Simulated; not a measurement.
# MoS2: stiffness from a series of strains

```xyz
3
Lattice="1.5815 0.9131 6.1233 -1.5815 0.9131 6.1233 0.0000 -1.8262 6.1233" Properties=species:S:1:pos:R:3 pbc="T T T"
Mo    0.0000    0.0000    0.0000
S     0.0000    0.0000   13.7481
S     0.0000    0.0000   10.7446
```

Atoms are numbered in the order listed.

The cell comes from COD entry 9007661, which wasn't checked; take it as a given geometry.

The calculation used DFT, PBEsol, all-electron LAPW, scalar-relativistic.

Settings: a Γ-centred 13×13×13 k mesh, Fermi–Dirac smearing of 0.05 eV, basis error target 0.5 meV/atom, no spin polarisation.

The strain is applied along the Cartesian axes of the cell as listed (the other components stay zero). Fractional coordinates are held (clamped ions).

σ is the change of stress from the unstrained cell, whose pressure is 4.25 GPa (positive in compression); in σ tension is positive, so slopes are stress–strain coefficients at that pressure.

Only quantities that a quadratic follows smoothly over the whole series are listed; rougher ones are left out.

| εzz | σzz (GPa) | σxx (GPa) |
| --- | --- | --- |
| -0.0300 | -9.74 | -3.85 |
| -0.0200 | -6.38 | -2.48 |
| -0.0100 | -3.13 | -1.20 |
| 0.0000 | 0.00 | 0.00 |
| 0.0100 | 3.00 | 1.12 |
| 0.0300 | 8.66 | 3.13 |

Q: Fit the series and read off the stiffness at zero strain.

A: Least-squares fits y = p0 + p1 x + p2 x² to the rows give σzz (GPa): p1 = 307, p2 = -600; σxx (GPa): p1 = 116, p2 = -400. So C33 = 307 GPa and C13 = 116 GPa, for these axes.

Q: One run, at εzz = 0.0200, is withheld. Predict its row.

A: The fits give 5.89, 2.17; the run gave 5.89, 2.16.

Cost: 7 timed runs behind this (inputs of 3 atoms) took 2.9 to 4.9 min of wall time each (median 3.7 min), on one thread of various Arm Neoverse and Intel Xeon processors. Launch command: `dft run input.yaml --threads 1 --pin off --max-ram 6144MiB --backend cpu --events-out ev --progress --plain --runs-dir out`. The hosts were shared, so the times are rough. The program was a development build.
